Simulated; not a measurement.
# SnC2O4 — field gradients at the nuclei

The cell is a Materials Project structure (computed, not necessarily an observed phase), taken as it stands.

```xyz
14
Lattice="5.2807 -2.8996 0.0000 5.2807 2.8996 0.0000 -4.8995 0.0000 6.9471" Properties=species:S:1:pos:R:3 pbc="T T T"
Sn    4.0558    2.3100    1.7368
Sn    1.6060   -2.3100    5.2103
C     0.8870    1.1883    3.2537
C     7.2245    1.1883    0.2198
C     4.7748   -1.1883    3.6934
C    -1.5627   -1.1883    6.7273
O     3.7517   -1.7864    3.2144
O     4.3599   -1.7864    0.2591
O     1.9101    1.7864    3.7327
O     1.3019    1.7864    6.6880
O     0.9266    0.2135    2.4602
O     7.1850    0.2135    1.0134
O     4.7352   -0.2135    4.4869
O    -1.5232   -0.2135    5.9338
```

Atoms are numbered from 1 in the order listed; like atoms form one site, named after its first atom.

The numbers come from a DFT calculation (PBE, plane waves and PAW, scalar-relativistic, 420 eV cutoff, Γ-centred 6×6×5 k-points, Fermi–Dirac smearing 0.05 eV).

C_Q = eQV_zz/h, which is 24.18 MHz for Q = 1 b and V_zz = 10²¹ V/m²; η = (V_xx − V_yy)/V_zz. Directions are in the Cartesian axes of the cell vectors above, for the atom listed; none is given where the gradient is under 0.02 or η is above 0.95.

Question: What field gradients does the calculation give at each kind of site?

Answer: 

```csv
site,first atom,first shell,V_zz (10²¹ V/m²),η,"direction of V_zz (x, y, z)"
Sn,1,4 O at 2.27–2.41 Å; also 2 O at 2.98 Å,-18.76,0.56,0.00 1.00 0.00
C,3,"2 O at 1.26–1.28 Å, 1 C at 1.55 Å; also 2 Sn at 3.10–3.15 Å",3.20,0.41,0.01 -0.63 0.77
O7,7,"1 C at 1.28 Å, 1 Sn at 2.27 Å, angle 119°; also 1 Sn at 2.98 Å",9.53,0.97,–
O11,11,1 C at 1.26 Å; also 1 Sn at 2.41 Å,-11.26,0.50,1.00 -0.07 -0.05
```

At Sn V_zz points towards the open side of its shell (within 1°). At C V_zz stands upright on the plane through its three neighbours (within 1°).

The largest force is 0.3 eV/Å, so the atoms aren't at the calculated equilibrium and relaxing them would move these values. Without spin–orbit coupling (the program notes it for Sn) the gradients can shift by some per cent, and by up to a factor of two, as the program warns. Where η is near 1 the sign of V_zz means little.

The run behind this (14 atoms in its input) took 50 s of wall time on one thread of Arm Neoverse V2. Launch command: `dft run input.yaml --threads 1 --pin off --max-ram 2560MiB --backend cpu --events-out ev --progress --plain --runs-dir out`. The host was shared with other jobs. The program was a development build.
